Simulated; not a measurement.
## A series in volume scale on InSe

Results calculated with an electronic-structure code, not measured. Periodic Kohn-Sham DFT of a crystal at fixed atoms, scaled to volume_scale times the given cell; pressure positive in compression, energy less spherical unpolarised free atoms, largest_vzz the field gradient of largest size among the nuclei.

The cell before it is scaled or strained (space group C2/m, No. 12):
```
CELL_PARAMETERS angstrom
5.86790 -2.05500 0.00000
5.86790 2.05500 0.00000
-1.59940 0.00000 4.32370
ATOMIC_POSITIONS crystal
In 0.88400 0.88400 0.00500
In 0.11600 0.11600 0.99500
Se 0.66000 0.66000 0.64200
Se 0.34000 0.34000 0.35800
```

Settings of every row: method all-electron PAW; functional PBE; relativity scalar; k mesh 7x7x6; filling fermi-dirac; smearing width 0.02 eV; nucleus gaussian.

Atom start moment: 0 on all atoms.

Limits: field gradient without spin-orbit coupling on heavy atoms.

| row | volume scale | V (Å³/atom) | pressure (GPa) | largest V_zz (1e21 V/m^2) |
| --- | --- | --- | --- | --- |
| 1 | 0.94 | 24.505 | ? | ? |
| 2 | 0.96 | 25.026 | 5.816 | -19.17 |
| 3 | 0.98 | 25.547 | 4.298 | -18.805 |
| 4 | 0.99 | 25.808 | 3.599 | -18.626 |
| 5 | 1.01 | 26.329 | 2.313 | -18.275 |
| 6 | 1.02 | 26.59 | 1.722 | -18.101 |
| 7 | 1.04 | 27.111 | 0.633 | -17.759 |
| 8 | 1.06 | 27.633 | -0.34 | -17.435 |

Question: what pressure and largest V_zz should row 1 give?

Worked fit of pressure. Take u = (V_r/V)^(2/3) − 1 with V_r = 26.329 Å³ an atom, which is twice the finite (Eulerian) strain; such expansions in the strain, on which the Birch-Murnaghan equation of state is built, carry the rest volume and the bulk modulus. The shown rows have u = 0.03442, 0.0203, 0.01341, 0, -0.00655, -0.01932, -0.03171. Least squares give pressure = 2.3134 + 92.166 × u + 272.94 × u² + 168.4 × u³ GPa; a parabola predicts inner rows, each left out in turn, worse (root mean square 0.0018 against 0.00068 GPa). The rows lie off it by 0.000, 0.000, 0.000, 0.000, 0.001, 0.000, 0.000. The pressure vanishes at u = -0.0273, or V = 27.44 Å³ an atom, and there the bulk modulus at fixed shape and fractions is B = −V dP/dV = (2/3)(1 + u) dP/du = 50.4 GPa. Letting shape and atoms relax would as a rule lower it, by much in layered, chain or molecular crystals. The withheld row has u = 0.04903, so the fit gives 2.3134 + 92.166 × (0.04903) + 272.94 × (0.04903)² + 168.4 × (0.04903)³ = 7.508 GPa.

The calculation gave 7.513 GPa. The fit lies 0.005 GPa (0.064 % of the column's range) below it; its largest miss of a shown row is 0.001 GPa. This row lies beyond the range of the fit.

Worked fit of largest V_zz. Take t = volume scale − 1. The shown rows have t = -0.04, -0.02, -0.01, 0.01, 0.02, 0.04, 0.06. Least squares give largest V_zz = −18.4483 + 17.601 × t − 11.4 × t² 1e21 V/m^2; a straight line predicts inner rows, each left out in turn, worse (root mean square 0.0093 against 0.0024 1e21 V/m^2). The rows lie off it by 0.001, 0.000, -0.001, -0.002, 0.000, 0.003, -0.002. The withheld row has t = -0.06, so the fit gives −18.4483 + 17.601 × (-0.06) − 11.4 × (-0.06)² = -19.545 1e21 V/m^2.

The calculation gave -19.539 1e21 V/m^2. The fit lies 0.006 1e21 V/m^2 (0.29 % of the column's range) below it; its largest miss of a shown row is 0.003 1e21 V/m^2. This row lies beyond the range of the fit.

Cost: 8 timed runs behind this (inputs of 4 atoms) took 20 to 32 s of wall time each (median 26 s), on one thread of Arm Neoverse V1 or Intel Xeon Platinum 8488C (Sapphire Rapids). Launch command: `dft run input.yaml --threads 1 --pin off --max-ram 4096MiB --backend cpu --events-out ev --progress --plain --runs-dir out`. The hosts were shared, so the times are rough. The program was a development build.
